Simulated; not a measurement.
NaNiO2 (C2/m); volume scaled by 1.04.

```
Na Ni O
1.0
     2.70007   -1.44882    0.00000
     2.70007    1.44882    0.00000
    -1.98342    0.00000    5.30490
Na Ni O
1 1 2
Direct
  0.50000 0.50000 0.50000
  0.00000 0.00000 0.00000
  0.27800 0.27800 0.79500
  0.72200 0.72200 0.20500
```

The reference geometry is a structure as deposited in COD; nothing is relaxed.

Functional, mesh and filling: PBE, 12×12×6 k mesh, Fermi–Dirac smearing of 0.03 eV. PAW means the program on its default frozen-core files. Site moments are integrated in spheres about the atoms. Start moments (μB): Ni2 1.5.

Iteration by iteration:

```csv
iteration,Harris–Foulkes energy less the last (meV),density residual (eV),M (μB),∫|m| (μB)
1,-3513.218,2.9e+01,0.6071,0.6169
2,-687.578,4.5e+00,0.9999,1.0174
3,-121.268,7.5e-01,0.9983,1.0127
4,-16.007,1.4e-01,1.0000,1.0191
5,-26.035,5.1e-01,1.0000,1.0391
6,24.382,3.2e-02,1.0000,1.0380
7,16.111,1.8e-02,1.0000,1.0362
8,8.394,8.7e-03,1.0000,1.0361
9,4.962,2.8e-04,1.0000,1.0361
10,2.744,3.1e-04,1.0000,1.0361
11,1.513,1.6e-04,1.0000,1.0360
12,-0.123,1.3e-03,1.0000,1.0359
13,0.045,4.4e-05,1.0000,1.0357
14,-0.001,4.5e-05,1.0000,1.0356
15,-0.001,5.6e-06,1.0000,1.0356
16,0.000,3.1e-06,1.0000,1.0357
17,-0.001,3.8e-06,1.0000,1.0357
18,0.000,1.2e-07,1.0000,1.0357
19,0.000,3.7e-09,1.0000,1.0357
```

Site moments (μB): Na1 0.00, Ni2 0.74, O3 0.10, O4 0.10. Cell moment 1.00 μB.

The runs typed with the search for lower states off end where their start leads. None of this fixes the real material's magnetic order: only patterns that fit the cell were computed, without spin fluctuations and on one mesh and smearing, with a functional that can overstate moments.

The run behind this (4 atoms in its input) took 16 s of wall time on 2 threads of Intel Xeon Platinum 8488C (Sapphire Rapids), with a peak memory of 0.66 GiB. The command was `dft run input.yaml --threads 2 --pin off --max-ram 6144MiB --backend cpu --events-out ev --progress --plain --runs-dir out`. The host was shared with other jobs. The program was a development build.
